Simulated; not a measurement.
NiAgSe2 (R3m); total moment held at 0.9 μB.

```
CELL_PARAMETERS angstrom
1.82065 1.05115 6.92032
-1.82065 1.05115 6.92032
0.00000 -2.10230 6.92032
ATOMIC_POSITIONS crystal
Ni 0.00286 0.00286 0.00286
Ag 0.85107 0.85107 0.85107
Se 0.72768 0.72768 0.72768
Se 0.27439 0.27439 0.27439
```

The source of the geometry is a structure from the Materials Project; atoms and cell stay fixed.

Functional, mesh and filling: PBEsol, 8×8×8 k mesh, Fermi–Dirac smearing of 0.05 eV. PAW means the program on its default frozen-core files. Site moments are integrated in spheres about the atoms. Start moments (μB): Ni1 0.9.

Iteration by iteration:

```csv
iteration,Harris–Foulkes energy less the last (meV),density residual (eV),M (μB),∫|m| (μB)
1,-1977.131,2.3e+01,0.9000,0.9167
2,-719.396,3.0e+00,0.9000,0.9115
3,-324.092,2.2e+00,0.9000,0.9152
4,-145.852,8.6e-01,0.9000,0.9168
5,-33.479,1.8e-01,0.9000,0.9210
6,-4.375,4.6e-02,0.9000,0.9208
7,-2.682,3.6e-02,0.9000,0.9210
8,-0.195,1.2e-03,0.9000,0.9214
9,0.004,3.0e-04,0.9000,0.9214
10,-0.010,5.6e-05,0.9000,0.9214
11,-0.001,1.1e-05,0.9000,0.9214
12,0.000,3.2e-06,0.9000,0.9214
13,0.000,4.5e-07,0.9000,0.9214
14,0.000,1.3e-07,0.9000,0.9214
15,0.000,1.5e-08,0.9000,0.9214
16,0.000,1.1e-08,0.9000,0.9214
17,0.000,1.1e-06,0.9000,0.9214
18,0.000,1.2e-08,0.9000,0.9214
```

Site moments (μB): Ni1 0.51, Ag2 0.04, Se3 0.09, Se4 0.08. Cell moment 0.90 μB.

The PAW files were made with PBE; the program remakes their cores once for the run's functional and then keeps them frozen. The runs typed with the search for lower states off end where their start leads. The magnetic state is the one that this cell and start allow. It needn't be the compound's measured order, which may need a larger cell or be absent.

Run time: the run behind this (4 atoms in its input) took 18 s (wall time) on 2 threads of Intel Xeon 6975P-C (Granite Rapids), with a peak memory of 0.63 GiB. Command: `dft run input.yaml --threads 2 --pin off --max-ram 6144MiB --backend cpu --events-out ev --progress --plain --runs-dir out`. The host was shared with other jobs. The program was a development build.
